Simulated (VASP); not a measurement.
# BeTe: relaxation with set parts of the cell free, by dispersion and free to move

BeTe, P1 (no. 1), 8 atoms in the cell.

| Dispersion | Free to move | Volume (Å³/atom) | Pressure in a fresh run at the final cell (GPa) | Pressure printed at the end of the relaxation (GPa) | Ionic steps, all stages | Electronic steps, all stages |
|---|---|---|---|---|---|---|
| none | atoms | 21.598 | 3.37 | 3.37 | 10 | 73 |
| none | atoms, shape and volume | 22.799 | -0.04 | -0.04 | 15 | 108 |
| none | atoms and shape at fixed volume | 21.598 | 3.37 | 3.37 | 14 | 94 |
| none | shape alone | 21.598 | 3.46 | 3.46 | 9 | 64 |
| none | shape and volume | 22.817 | 0.00 | 0.00 | 11 | 81 |
| none | volume alone | 22.818 | 0.01 | 0.01 | 5 | 57 |
| none | atoms and volume | 22.791 | -0.01 | -0.01 | 14 | 104 |
| none | atoms and the z components of the lattice | 22.300 | 1.27 | 1.27 | 11 | 85 |
| none | atoms and the x and y components of the lattice | 22.590 | 0.49 | 0.49 | 13 | 96 |
| none | atoms and the y and z components of the lattice | 22.591 | 0.49 | 0.49 | 14 | 98 |
| D3(BJ) | atoms | 21.598 | 0.61 | 0.61 | 10 | 73 |
| D3(BJ) | atoms, shape and volume | 21.804 | 0.01 | 0.01 | 13 | 98 |
| D3(BJ) | atoms and shape at fixed volume | 21.598 | 0.61 | 0.61 | 14 | 94 |
| D3(BJ) | atoms and volume | 21.786 | 0.06 | 0.06 | 12 | 89 |
| D3(BJ) | atoms and the z components of the lattice | 21.752 | 0.16 | 0.16 | 11 | 79 |
| D3(BJ) | atoms and the x and y components of the lattice | 21.772 | 0.10 | 0.10 | 12 | 89 |
| D3(BJ) | atoms and the y and z components of the lattice | 21.764 | 0.13 | 0.13 | 14 | 101 |

Limits: the start was distorted on purpose (random strain, atoms moved at random), so the space group given is the start's and not the crystal's.

## Input of the first row

INCAR.step1:
```
  ALGO = Normal
  EDIFF = 1E-6
  EDIFFG = -0.01
  ENCUT = 350
  IBRION = 2
  ISIF = 2
  ISMEAR = 0
  ISYM = 0
  KPAR = 4
  LASPH = T
  LCHARG = F
  LREAL = F
  LWAVE = F
  NELM = 100
  NSW = 80
  POTIM = 0.5
  PREC = Accurate
  SIGMA = 0.05
```

INCAR.step3, as INCAR.step1 but for:
```
- EDIFFG = -0.01
- IBRION = 2
- NSW = 80
- POTIM = 0.5
+ NSW = 0
```

KPOINTS:
```
k-points
0
Gamma
  3 3 3
```

POSCAR.step1:
```
BeTe
1.0
    5.5591450000     -0.0133390000     -0.0057200000
   -0.0133390000      5.5901570000      0.0284620000
   -0.0057200000      0.0284620000      5.5601970000
Te Be
4 4
Direct
    0.2553780000      0.2534630000      0.2507450000
    0.2416320000      0.7541610000      0.7517120000
    0.7480200000      0.2514580000      0.7510300000
    0.7549490000      0.7468500000      0.2525480000
   -0.0036430000     -0.0047450000     -0.0060290000
    0.0074890000      0.4969440000      0.4955520000
    0.4959780000     -0.0055310000      0.4980580000
    0.5001990000      0.5074020000      0.0063840000
```

POSCAR.step3:
```
BeTe
1.0
    5.5591450000     -0.0133390000     -0.0057200000
   -0.0133390000      5.5901570000      0.0284620000
   -0.0057200000      0.0284620000      5.5601970000
Te Be
4 4
Direct
    0.2492036747      0.2501058174      0.2503371158
    0.2493533329      0.7500480610      0.7502789447
    0.7492882395      0.2501566230      0.7502917458
    0.7492224271      0.7501776030      0.2503191518
    0.0007661770      0.9998315152      0.9997584888
    0.0007597590      0.4999703255      0.4996935357
    0.5007279635      0.9998110727      0.4996684181
    0.5006804261      0.4999009823      0.9996525992
```

Commands (each step's output is kept before the next begins):
```
cat potpaw_PBE.64/Te/POTCAR potpaw_PBE.64/Be/POTCAR > POTCAR
cp INCAR.step1 INCAR
cp POSCAR.step1 POSCAR
mpirun -np 4 vasp_std > vasp.out
cp CONTCAR POSCAR
mpirun -np 4 vasp_std > vasp.out
cp CONTCAR POSCAR
cp INCAR.step3 INCAR
cp POSCAR.step3 POSCAR
mpirun -np 4 vasp_std > vasp.out
```

Changes of the last row against the first:
```
(step 1)
- NSW = 80
- ISIF = 2
+ GGA = PE
+ IVDW = 12
+ NSW = 60
+ ISIF = 3
+ LATTICE_CONSTRAINTS = .FALSE. .TRUE. .TRUE.
(step 2)
- NSW = 80
- ISIF = 2
+ GGA = PE
+ IVDW = 12
+ NSW = 60
+ ISIF = 3
+ LATTICE_CONSTRAINTS = .FALSE. .TRUE. .TRUE.
(step 3)
+ GGA = PE
+ IVDW = 12
```

VASP 6.6.1 took 39 s on 4 cores (Intel Xeon 6975P-C (Granite Rapids)), a shared host.
